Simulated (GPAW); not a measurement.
A run of GPAW 26.7.0 is set up as follows.

run.py

```python
import numpy as np
from ase.dft.bandgap import bandgap
from ase.io import write
from ase.spacegroup import crystal
from gpaw import GPAW, PW
from gpaw.spinorbit import soc_eigenstates

# Dy 4a
# N 4b
atoms = crystal(['Dy', 'N'],
                basis=[[0.0, 0.0, 0.0],
                       [0.5, 0.0, 0.0]],
                spacegroup=225, setting=1,  # Fm-3m
                cellpar=[4.905, 4.905, 4.905, 90.0, 90.0, 90.0],
                primitive_cell=True)
atoms.set_initial_magnetic_moments([5.0, 0.0])

calc = GPAW(mode=PW(800),
            xc={'name': 'optB88-vdW', 'backend': 'libvdwxc'},
            kpts={'size': (7, 7, 7), 'gamma': True},
            occupations={'name': 'fermi-dirac', 'width': 0.05},
            nbands=26,
            convergence={'density': 1e-05, 'energy': 1e-05},
            maxiter=150,
            legacy_gpaw=True,
            txt='gpaw.txt')
atoms.calc = calc
energy = atoms.get_potential_energy()
forces = atoms.get_forces()
calc.write('gs.gpw')
write('result.traj', atoms)
print(f'Energy: {energy:.6f} eV')
print('Forces (eV/A):')
print(forces.round(4))
print('Moments:', calc.get_magnetic_moments().round(3))
print('Fermi level:', round(calc.get_fermi_level(), 4), 'eV')
print(f'Gap: {bandgap(calc)[0]:.4f} eV, direct: {bandgap(calc, direct=True)[0]:.4f} eV')

path = atoms.cell.bandpath('GXWKGLUWLK,UX', npoints=80, eps=1e-4)
bs_calc = calc.fixed_density(kpts=path, symmetry='off', nbands=37,
                             convergence={'bands': 'CBM+6.0', 'eigenstates': 1e-6}, txt='bands.txt')
bs = bs_calc.band_structure()
bs.write('bs.json')
print(f'Gap on the path: {bandgap(bs_calc)[0]:.4f} eV')

soc = soc_eigenstates(bs_calc, theta=90, phi=45)
np.savetxt('soc_bands.dat', soc.eigenvalues(), fmt='%.4f')
mesh = soc_eigenstates('gs.gpw', theta=90, phi=45)
np.savetxt('soc_mesh.dat', mesh.eigenvalues(), fmt='%.4f')
print('Fermi level with spin-orbit coupling:', round(mesh.fermi_level, 4), 'eV')
```

Potentials or basis: GPAW PAW data sets (gpaw-data 1.2.1), pw.

Command:

```sh
$ OMP_NUM_THREADS=1 python run.py
```

Problem. Estimate the net moment.

Solution. 5.02 μB per cell.

Problem. What does it give for the site moments?

Solution. Dy +4.83; N +0.05 μB.

Problem. What does it give for the band gap along the path?

Solution. None (metal or under the smearing width).

Levels at the corners of the path, in eV from the Fermi level:
| point | band 22 | band 23 | band 24 | band 25 | band 26 | band 27 | band 28 | band 29 |
| --- | --- | --- | --- | --- | --- | --- | --- | --- |
| Γ | -0.11 | -0.10 | -0.07 | 0.18 | 0.34 | 0.34 | 1.25 | 1.36 |
| X | -0.49 | -0.42 | -0.20 | -0.06 | 0.01 | 0.14 | 0.21 | 0.30 |
| W | -1.49 | -1.33 | -0.22 | -0.11 | 0.06 | 0.19 | 0.33 | 0.40 |
| K | -1.50 | -1.42 | -0.23 | -0.12 | 0.09 | 0.13 | 0.37 | 0.43 |
| Γ | -0.11 | -0.10 | -0.07 | 0.18 | 0.34 | 0.34 | 1.25 | 1.36 |
| L | -2.50 | -2.48 | -0.29 | -0.11 | 0.05 | 0.11 | 0.34 | 0.42 |
| U | -1.57 | -1.39 | -0.24 | -0.06 | 0.06 | 0.16 | 0.29 | 0.44 |
| W | -1.49 | -1.33 | -0.22 | -0.11 | 0.06 | 0.19 | 0.33 | 0.40 |
| L | -2.50 | -2.48 | -0.29 | -0.11 | 0.05 | 0.11 | 0.34 | 0.42 |
| K | -1.50 | -1.42 | -0.23 | -0.12 | 0.09 | 0.13 | 0.37 | 0.43 |
| U | -1.57 | -1.39 | -0.24 | -0.06 | 0.06 | 0.16 | 0.29 | 0.44 |
| X | -0.49 | -0.42 | -0.20 | -0.06 | 0.01 | 0.14 | 0.21 | 0.30 |

Caveat: one-centre terms of the f shell are cut off; the magnetic or orbital state may not be the lowest; spin-orbit coupling was added after a scalar SCF, so levels and gaps hold it while energy, forces, pressure and moments don't; this program's spin-orbit splittings come out too wide for heavy elements; the PAW data sets were made with another functional, which shifts forces and pressure a little; without U or exact exchange the f levels are misplaced, which can close gaps and shift moments and volumes. The state reached can hang on the start; a lower one may exist.

The optB88-vdW band structure behind this (2 atoms in its input) took 2.4 min on one thread of Arm Neoverse V1. The host was shared, so the time is rough.
